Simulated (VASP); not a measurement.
**AlAs under changes of volume**

One of the cells (23.128 Å³/atom); the others are scaled copies at fixed shape and fractional positions:

```
CELL_PARAMETERS angstrom
0.00000 2.84914 2.84914
2.84914 0.00000 2.84914
2.84914 2.84914 0.00000
ATOMIC_POSITIONS crystal
As 0.75000 0.75000 0.75000
Al 0.00000 0.00000 0.00000
```

```yaml
Program: VASP 6.6.1
Functional: PBEsol
Potentials_or_basis: VASP PAW PBE potentials, release 64 (As, Al)
Cutoff: 520 eV
k_mesh: 8 × 8 × 8
Occupations: fermi-dirac, width 0.05 eV
Spin: no spin polarisation
```

| volume (Å³/atom) | energy over the lowest point (meV/atom) | pressure (GPa) | gap on the mesh (eV) |
| --- | --- | --- | --- |
| 21.314 | 28.76 | 6.2 | 1.21 |
| 21.768 | 14.15 | 4.2 | 1.25 |
| 22.221 | ? | ? | ? |
| 23.128 | 0.00 | -0.6 | 1.35 |
| 23.582 | 3.60 | -1.9 | 1.38 |
| 24.035 | 10.69 | -3.1 | 1.41 |

What does the run at 22.221 Å³/atom give?

Energy over the lowest point 4.82 meV/atom; pressure 2.4 GPa; gap on the mesh 1.28 eV.

Worked out: A Birch-Murnaghan fit of order 3 (a polynomial in V^(-2/3)) to the other rows has its minimum at 22.93 Å³/atom with B0 = V·E''(V) = 72 GPa and B' = 4.2. It gives 4.84 meV/atom at 22.221 Å³/atom, against the run's 4.82, and -dE/dV = 2.4 GPa, against 2.4. A straight line through the other rows of the gap, of slope 1.66 eV per unit of ln V, gives 1.28 eV, against the run's 1.28.

Energies are extrapolated to zero smearing.

Caveats: the PAW data sets were made with another functional, which shifts forces and pressure a little.

A mesh can miss the band edges. Spin-orbit coupling on As is left out.

Timing: 6 timed runs behind this (PBEsol equation of state; inputs of 2 atoms) took 8 to 10 s of wall time each (median 9.2 s), on one MPI rank of Intel Xeon 6975P-C (Granite Rapids). Launch command: `mpirun -np 1 vasp_std > vasp.out`. The hosts were shared with other jobs, which can slow a run.
